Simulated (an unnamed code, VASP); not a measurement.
## Two plane-wave programs on PbSe2

```
CELL_PARAMETERS angstrom
-3.10557 3.10557 4.86068
3.10557 -3.10557 4.86068
3.10557 3.10557 -4.86068
ATOMIC_POSITIONS crystal
Pb 0.00000 0.00000 0.00000
Pb 0.75000 0.25000 0.50000
Se 0.37500 0.35029 0.47529
Se 0.64971 0.12500 0.02471
Se 0.87500 0.89971 0.52471
Se 0.10029 0.62500 0.97529
```

Alike in both runs: task single point; functional PBEsol; k mesh 4 × 4 × 4; occupations gaussian, width 0.1 eV; no spin polarisation.

|  | VASP | unnamed code |
| --- | --- | --- |
| version | VASP 6.6.1 | unnamed code |
| potentials or method | VASP PAW PBE potentials, release 64 (Pb_d, Se) | scalar-relativistic, plane waves, PAW |
| plane-wave cutoff (eV) | 520 | 420 |
| valence electrons in the cell | 52 | 92 |

The unnamed code gave:

* gap on the k mesh at the Fermi level (eV): 1.27
* least direct gap on the mesh (eV): 1.27
* pressure (GPa): 14.8
* largest component of the traceless stress (GPa): 3.63
* rms of the force components (eV/Å): 1.524

Task: Which values does VASP return?

Result: gap on the k mesh at the Fermi level (eV): 1.27; least direct gap on the mesh (eV): 1.27; pressure (GPa): 14.9; largest component of the traceless stress (GPa): 3.66; rms of the force components (eV/Å): 1.533.

Atom by atom the forces differ by 0.008 eV/Å (rms over components). The two sets of potentials don't hold the same shells in valence.

Caveats: the PAW data sets were made with another functional, which shifts forces and pressure a little (VASP); spin-orbit coupling is left out, which as a rule narrows the gap of such compounds by several tenths of an eV.

Run times:

|  | VASP | unnamed code |
| --- | --- | --- |
| wall time | not given | 6.7 s |
| run on | 1 core | 1 thread |
| processor | Intel Xeon Platinum 8488C (Sapphire Rapids) | Intel Xeon Platinum 8488C (Sapphire Rapids) |
| launch command | `mpirun -np 1 vasp_std > vasp.out` | `dft run input.yaml --threads 1 --pin off --max-ram 2560MiB --backend cpu --events-out ev --progress --plain --runs-dir out` |

Each run was timed once on a shared host, so it is rough. A run may also have computed things that aren't shown. The unnamed code was a development build. These times show the scale of the cost.
